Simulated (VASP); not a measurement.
A calculation with VASP 6.6.1 of SrCoO3 (native input, structure from a POSCAR):

The input INCAR:

```
PREC = Accurate
ENCUT = 520
EDIFF = 1E-6
ISMEAR = 0
SIGMA = 0.1
LREAL = F
LASPH = T
NELM = 100
ALGO = Fast
ISIF = 2
LWAVE = F
LCHARG = T
ISPIN = 2
MAGMOM = 0 2 0 0 0
LORBIT = 11
LMAXMIX = 4
GGA = PE
LELF = T
LVHAR = T
```

KPOINTS

```
Automatic mesh
0
Gamma
  7 7 7
```

POSCAR

```
SrCoO3
1.0
    3.8289000000      0.0000000000      0.0000000000
    0.0000000000      3.8289000000      0.0000000000
    0.0000000000      0.0000000000      3.8289000000
Sr Co O
1 1 3
Cartesian
    0.0000000000      0.0000000000      0.0000000000
    1.9144500000      1.9144500000      1.9144500000
    1.9144500000      0.0000000000      1.9144500000
    0.0000000000      1.9144500000      1.9144500000
    1.9144500000      1.9144500000      0.0000000000
```

Potentials or basis: VASP PAW PBE potentials, release 64 (Sr_sv, Co, O).

Command:

```console
$ cat potpaw_PBE.64/Sr_sv/POTCAR potpaw_PBE.64/Co/POTCAR potpaw_PBE.64/O/POTCAR > POTCAR
$ mpirun -np 1 vasp_std > vasp.out
```

**Question.** Write the same calculation in another form: ASE script, structure from a CIF.

**Answer.** As run:

File run.py:

```python
from ase.calculators.vasp import Vasp
from ase.dft.bandgap import bandgap
from ase.io import read

atoms = read('SrCoO3.cif', primitive_cell=True, subtrans_included=False)
atoms.set_initial_magnetic_moments([0.0, 2.0, 0.0, 0.0, 0.0])
calc = Vasp(
    directory='calc',
    xc='pbe',
    pp='PBE',
    setups='materialsproject',
    prec='Accurate',
    encut=520,
    ediff=1e-06,
    ismear=0,
    sigma=0.1,
    lreal=False,
    lasph=True,
    nelm=100,
    algo='Fast',
    isif=2,
    lwave=False,
    lcharg=False,
    ispin=2,
    lorbit=11,
    lmaxmix=4,
    kpts=[7, 7, 7],
    gamma=True,
)
atoms.calc = calc

print('energy (eV):', atoms.get_potential_energy())
print('free energy (eV):', atoms.get_potential_energy(force_consistent=True))
print('forces (eV/A):')
print(atoms.get_forces())
print('stress (eV/A^3, Voigt):', atoms.get_stress())
print('Fermi level (eV):', calc.get_fermi_level())
print('moment (muB):', atoms.get_magnetic_moment())
print('site moments (muB):', atoms.get_magnetic_moments())
gap, top, bottom = bandgap(calc)
print('band gap (eV):', gap, 'from (spin, k, band)', top, 'to', bottom)
```

The input SrCoO3.cif:

```cif
data_SrCoO3
_cell_length_a 3.82890000
_cell_length_b 3.82890000
_cell_length_c 3.82890000
_cell_angle_alpha 90.00000000
_cell_angle_beta 90.00000000
_cell_angle_gamma 90.00000000
_space_group_name_H-M_alt 'Pm-3m'
_space_group_name_Hall '-P 4 2 3'
_space_group_IT_number 221
loop_
_space_group_symop_operation_xyz
'x,y,z'
'-x,-y,-z'
'-y,x,z'
'y,-x,-z'
'-x,-y,z'
'x,y,-z'
'y,-x,z'
'-y,x,-z'
'x,-y,-z'
'-x,y,z'
'-y,-x,-z'
'y,x,z'
'-x,y,-z'
'x,-y,z'
'y,x,-z'
'-y,-x,z'
'z,x,y'
'-z,-x,-y'
'z,-y,x'
'-z,y,-x'
'z,-x,-y'
'-z,x,y'
'z,y,-x'
'-z,-y,x'
'-z,x,-y'
'z,-x,y'
'-z,-y,-x'
'z,y,x'
'-z,-x,y'
'z,x,-y'
'-z,y,x'
'z,-y,-x'
'y,z,x'
'-y,-z,-x'
'x,z,-y'
'-x,-z,y'
'-y,z,-x'
'y,-z,x'
'-x,z,y'
'x,-z,-y'
'-y,-z,x'
'y,z,-x'
'-x,-z,-y'
'x,z,y'
'y,-z,-x'
'-y,z,x'
'x,-z,y'
'-x,z,-y'
loop_
_atom_site_label
_atom_site_type_symbol
_atom_site_symmetry_multiplicity
_atom_site_Wyckoff_symbol
_atom_site_fract_x
_atom_site_fract_y
_atom_site_fract_z
_atom_site_occupancy
Sr1 Sr 1 a 0.0000000000 0.0000000000 0.0000000000 1
Co1 Co 1 b 0.5000000000 0.5000000000 0.5000000000 1
O1 O 3 c 0.5000000000 0.0000000000 0.5000000000 1
```

Potentials or basis: VASP PAW PBE potentials, release 64 (Sr_sv, Co, O).

Command:

```sh
$ python run.py
```

Both were run:

|  | native input, structure from a POSCAR | ASE script, structure from a CIF |
| --- | --- | --- |
| Pressure | 1.5 GPa | 1.5 GPa |
| Band gap on the k mesh | none (metal or under the smearing width) | none (metal or under the smearing width) |
| Net moment | 2.81 μB per cell | 2.81 μB per cell |
| Site moments | Sr +0.01; Co +2.02; O +0.20 μB | Sr +0.01; Co +2.02; O +0.20 μB |
| Valence electrons inside the program's atomic spheres | Sr 8.01; Co 8.13; O 4.98 | Sr 8.01; Co 8.13; O 4.98 |

Keys that steer only the numerical path or the files written may differ.

Caveat: a cell with one magnetic atom can't hold antiferromagnetic order, which such compounds often take; semilocal functionals often make such compounds metallic where correlation or magnetic order opens a gap, which also shifts bond lengths.

Of two timed runs behind this (PBE single point; inputs of 5 atoms), the shorter took 78 s of wall time and the longer 99 s, on one MPI rank of Intel Xeon Platinum 8488C (Sapphire Rapids). The hosts were shared with other jobs, which can slow a run.
